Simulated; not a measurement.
The system is Y2C.

```
Y C
1.0
     1.81242    1.04640    5.98800
    -1.81242    1.04640    5.98800
     0.00000   -2.09280    5.98800
Y C
2 1
Direct
  0.74207 0.74207 0.74207
  0.25793 0.25793 0.25793
  0.00000 0.00000 0.00000
```

```yaml
Program: an electronic-structure code
Task: relaxation of cell and atoms
Functional: LDA
Potentials_or_basis: built-in PAW
Cutoff: "420 eV (not typed: the program's choice for these potentials)"
k_mesh: 9 × 9 × 9
Occupations: fermi-dirac, width 0.05 eV
Spin: no spin polarisation
```

At the start: volume 22.71 Å³/atom.

Problem. Where does the relaxation end?

Solution. It ends after 6 steps and the volume is 21.65 Å³/atom (-4.7 %); space group R-3m (No. 166, to 0.05 Å).

Step by step:
```tsv
step	energy change (eV)	largest force (eV/Å)	volume (Å³)
1	0.0000	0.7145	68.14
2	-0.0886	0.2419	64.76
3	-0.0949	0.0148	65.24
4	-0.0962	0.0254	64.98
5	-0.0962	0.0006	64.96
6	-0.0948	0.0005	64.96
```

Final structure:
```yaml
crystal:
  lattice:
    - [1.76173, 1.01713, 6.04210]
    - [-1.76173, 1.01713, 6.04210]
    - [0.00000, -2.03426, 6.04210]
  atoms:
    - { symbol: Y, position: [0.73995, 0.73995, 0.73995] }
    - { symbol: Y, position: [0.26005, 0.26005, 0.26005] }
    - { symbol: C, position: [0.00000, 0.00000, 0.00000] }
```

Caveat: the plane-wave basis is chosen anew once the cell has moved, so the energies of steps on either side of that aren't comparable; the PAW data sets come from PBE, with cores solved anew for the run's functional, which leaves a small shift of forces and pressure.

Timing: the LDA cell relaxation behind this (3 atoms in its input) needed 16 s on 2 threads of Arm Neoverse V2, with a peak memory of 0.39 GiB. Launch command: `dft run input.yaml --threads 2 --pin off --max-ram 5632MiB --backend cpu --events-out ev --progress --plain --runs-dir out`. The host was shared, and the program was a development build.
